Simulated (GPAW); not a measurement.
## SiO2 (Cristobalite): equation of state with PBE

Crystal: SiO2 (Cristobalite).

```
CELL_PARAMETERS angstrom
4.98200 0.00000 0.00000
0.00000 4.98200 0.00000
0.00000 0.00000 6.96300
ATOMIC_POSITIONS crystal
Si 0.79897 0.20103 0.75000
Si 0.70103 0.70103 0.50000
Si 0.20103 0.79897 0.25000
Si 0.29897 0.29897 0.00000
O 0.10347 0.23989 0.82187
O 0.26011 0.60347 0.07187
O 0.89653 0.76011 0.32187
O 0.73989 0.39653 0.57187
O 0.60347 0.26011 0.92813
O 0.76011 0.89653 0.67813
O 0.39653 0.73989 0.42813
O 0.23989 0.10347 0.17813
```

```
Program             : GPAW 26.7.0
Task                : equation of state
Functional          : PBE
Potentials or basis : GPAW PAW data sets (gpaw-data 1.2.1)
Cutoff              : 800 eV
Basis               : pw
k mesh              : 4 × 4 × 3
Occupations         : fermi-dirac, width 0.05 eV
Spin                : no spin polarisation
Maxiter             : 150
Eos scales          : [0.94, 0.96, 0.98, 1.0, 1.02, 1.04, 1.06]
```

| Quantity | Value |
| --- | --- |
| Equilibrium volume | 15.21 Å³/atom (rough: see the caveat) |
| Bulk modulus at fixed shape and positions | 159 GPa (rough) |

Energy against volume, from the lowest point:
```csv
volume (Å³/atom),energy (meV/atom)
13.538,110.36
13.826,72.82
14.114,43.98
14.402,22.97
14.690,9.06
14.978,1.61
15.266,0.00
```

Wall time 17 min on 1 thread of Arm Neoverse V2 (shared host), peak memory 0.73 GiB.

Caveat: the minimum lies near or beyond the end of the volumes run; the cell was scaled at fixed shape and fractional positions, which overstates the stiffness of a crystal with free parameters, most of all of layers and chains; the cell was measured hot, at 340 K.
